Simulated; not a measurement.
## Local coordination and C_Q of ¹⁷O

The numbers come from a DFT calculation (r2SCAN, plane waves and PAW, scalar-relativistic, 500 eV cutoff). Q = -25.58 mb (Pyykkö 2018), I = 5/2. The cells come from the COD and the Materials Project (computed, not necessarily observed phases), with the atoms as given or relaxed (PBE, cell held). Calculated pressures reach 4 GPa in size and forces 0.5 eV/Å in them. Spin–orbit coupling is left out, which moves gradients at and beside heavy atoms (Ba, Cs, La, Yb) by some per cent and at some sites by far more. At most two sites a crystal are listed; metals, magnetic cells and gradients under 0.03 × 10²¹ V/m² (0.12 where the gap is under 1 eV) that symmetry doesn't force to zero are left out, and those under about 0.1 are uncertain even in sign.

| crystal | space group | first shell of O | C_Q (MHz) | η |
| --- | --- | --- | --- | --- |
| Ba3V2O8 | R-3m | 1 V at 1.71 Å; also 4 Ba at 2.60–3.34 Å | -0.456 | 0.00 |
| Ba3V2O8 | R-3m | 1 V at 1.72 Å; also 4 Ba at 2.75–2.94 Å | 1.15 | 0.37 |
| Na2MoO4 | Fd-3m | 1 Mo at 1.77 Å; also 3 Na at 2.37 Å | -1.56 | 0.00 |
| VAgO3 | C2/c | 1 V at 1.68 Å; also 3 Ag at 2.41–2.54 Å | 1.90 | 0.21 |
| CsPO3 | P2_1/c | 1 P at 1.48 Å; also 3 Cs at 3.05–3.17 Å | -4.63 | 0.05 |
| CsPO3 | P2_1/c | 1 P at 1.49 Å; also 3 Cs at 3.08–3.13 Å | -4.66 | 0.06 |
| Y2Ti2O7 | Fd-3m | 2 Ti at 1.96 Å, angle 131°; also 2 Y at 2.48 Å | -0.693 | 0.99 |
| VAgO3 | C2/c | 2 V at 1.81 Å, angle 126°; also 1 Ag at 2.58 Å | 2.42 | 0.45 |
| LaSc3B4O12 | C2/c | 1 B at 1.37 Å, 1 Sc at 2.04 Å, angle 137°; also 1 La at 2.47 Å | 3.40 | 0.87 |
| SiO2 | P4_12_12 | 2 Si at 1.63 Å, angle 143° | -5.78 | 0.19 |
| LaSc3B4O12 | C2/c | 1 B at 1.38 Å, 2 Sc at 2.12 Å; also 1 La at 3.13 Å | 3.38 | 0.95 |
| Y2Ti2O7 | Fd-3m | 4 Y at 2.19 Å | 0 | – |
| Yb4Cl6O | P6_3mc | 4 Yb at 2.24–2.27 Å | -0.120 | 0.00 |

By the number of first neighbours, |C_Q| spans 0.46 to 4.7 MHz with 1, 0.69 to 5.8 MHz with 2, 0 to 0.12 MHz with 4.

Where η is near 1 the sign of C_Q means little.

In Yb4Cl6O small gradients can still move by 0.1 × 10²¹ V/m² or more with the k-mesh.

Timing: 8 timed runs behind this (inputs of 12 to 40 atoms) took 12 s to 2.2 min of wall time each (median 53 s), on one thread of various AMD EPYC and Intel Xeon processors. Launch command of the longest: `dft run input.yaml --threads 1 --pin off --max-ram 3072MiB --backend cpu --events-out ev --progress --plain --runs-dir out`. The hosts were shared, so the times are rough. The program was a development build.
